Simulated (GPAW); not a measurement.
The system is Ti.

```
Ti
1.0
     4.56737    0.00000    0.00000
    -2.28369    3.95546    0.00000
     0.00000    0.00000    2.82624
Ti
3
Direct
  0.66667 0.33333 0.50000
  0.33333 0.66667 0.50000
  0.00000 0.00000 0.00000
```

This isn't the form of Ti at room conditions, which is hcp.

```yaml
Program: GPAW 26.7.0
Task: relaxation of cell and atoms
Functional: PBEsol
Dispersion: D4
Potentials_or_basis: PAW data sets generated in the run's folder for this functional
Cutoff: 600 eV
Basis: pw
k_mesh: 5 × 5 × 7
Occupations: fermi-dirac, width 0.05 eV
Spin: no spin polarisation
```

At the start: pressure -5.2 GPa; volume 17.02 Å³/atom.

Q: Where does the relaxation end?

A: Over 6 steps the energy falls by 8.7 meV/atom and the volume is 16.27 Å³/atom (-4.4 %); space group P6/mmm (No. 191, to 0.05 Å).

The path:
```
step  energy change (eV)  largest force (eV/Å)  pressure (GPa)  volume (Å³)
   1              0.0000                0.0000           -5.16        51.06
   2             -0.0096                0.0000           -4.33        50.66
   3             -0.0250                0.0000            0.18        48.70
   4             -0.0254                0.0000            0.01        48.77
   5             -0.0257                0.0000           -0.07        48.80
   6             -0.0260                0.0000           -0.12        48.81
```

Final structure:
```
CELL_PARAMETERS angstrom
4.49277 0.00000 0.00000
-2.24638 3.89085 0.00000
0.00000 0.00000 2.79250
ATOMIC_POSITIONS crystal
Ti 0.66667 0.33333 0.50000
Ti 0.33333 0.66667 0.50000
Ti 0.00000 0.00000 0.00000
```

Caveat: the real-space grid changes only in steps as the cell moves; pairwise dispersion overbinds metals, which lowers pressure and volume.

Timing: the PBEsol+D4 cell relaxation behind this (3 atoms in its input) needed 73 s of wall time on one thread of Intel Xeon 6975P-C (Granite Rapids). The host was shared with other jobs, which can slow a run.
